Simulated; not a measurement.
Crystal: NaCrO2.

```
Cr Na O
1.0
     1.49540    0.86337    5.25411
    -1.49540    0.86337    5.25411
     0.00000   -1.72674    5.25411
Cr Na O
1 1 2
Cartesian
  0.0000 0.0000 0.0000
  0.0000 0.0000 7.8812
  0.0000 0.0000 11.5507
  0.0000 0.0000 4.2116
```

The cell is a database's computed one.

Program: an electronic-structure code. Alike in all runs: potentials or basis built-in PAW; spin collinear, ferromagnetic start; cell as given; k mesh 10 × 10 × 10.

**Question.** Order these runs on this cell by their pressure, lowest first.
A. level r2SCAN; cutoff (eV) 500; smearing fermi-dirac 0.05 eV; points for each segment of the path 14
B. level revPBE; cutoff (eV) 420; smearing fermi-dirac 0.05 eV; points for each segment of the path 14
C. level PBE; cutoff (eV) 420; smearing gaussian 0.015 eV

**Answer.** A (-0.2 GPa), C (4.3 GPa), B (8.3 GPa).

Caveats: a cell with one magnetic atom can't hold antiferromagnetic order, which such compounds often take; the PAW data sets come from PBE, with cores solved anew for the run's functional, which leaves a small shift of forces and pressure (some runs); the magnetic or orbital state may not be the lowest (some runs).

Wall time of the runs with 4 atoms in the input: PBE single point, 8.6 s; revPBE band structure, 13 s; r2SCAN band structure, 27 s. They ran on 2 threads of Arm Neoverse V2. This isn't a like-for-like benchmark. The hosts were shared with other jobs. The program was a development build.
